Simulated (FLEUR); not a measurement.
AgI under changes of volume

One of the cells (29.346 Å³/atom); the others are scaled copies at fixed shape and fractional positions:

```
I Ag
1.0
     0.00000    3.08450    3.08450
     3.08450    0.00000    3.08450
     3.08450    3.08450    0.00000
I Ag
1 1
Direct
  0.50000 0.50000 0.50000
  0.00000 0.00000 0.00000
```

Measurements of this composition are mostly on another form, of space group No. 229.

| Item | Value |
| --- | --- |
| Program | FLEUR MaX-R8.1 (patched build s14) |
| Functional | LDA |
| Potentials or basis | all-electron |
| Basis | FLAPW |
| Kmax | 3.8 1/bohr |
| k mesh | 8 × 8 × 8 |
| Occupations | fermi-dirac, width 0.05 eV |
| Spin | collinear spin, ferromagnetic start |
| Starting moments | [0.501, 0.0] μB |

```tsv
volume (Å³/atom)	energy over the lowest point (meV/atom)	gap on the mesh (eV)
27.586	0.00	0.36
28.173	13.76	0.41
29.346	48.06	0.52
30.520	89.94	0.61
31.107	?	?
```

Problem. What does the run at 31.107 Å³/atom give?

Solution. Energy over the lowest point 112.73 meV/atom; gap on the mesh 0.66 eV.

Worked out: A Birch-Murnaghan fit of order 2 (a polynomial in V^(-2/3)) to the other rows has no minimum within the range. It gives 113.20 meV/atom at 31.107 Å³/atom, against the run's 112.73. A straight line through the other rows of the gap, of slope 2.5 eV per unit of ln V, extrapolates to 0.66 eV, against the run's 0.66.

Energies are extrapolated to zero smearing.

Caveats: spin-orbit coupling is left out, which moves the levels of the heavy elements.

A mesh can miss the band edges.

Run times: 5 timed runs behind this (LDA equation of state; inputs of 2 atoms) needed 40 to 45 s of wall time each (median 43 s), on one thread of AMD EPYC 9R45 (Zen 5). Launch command: `inpgen -f crystal.txt -profile fastHighL; fleur`. The hosts were shared with other jobs, which can slow a run.
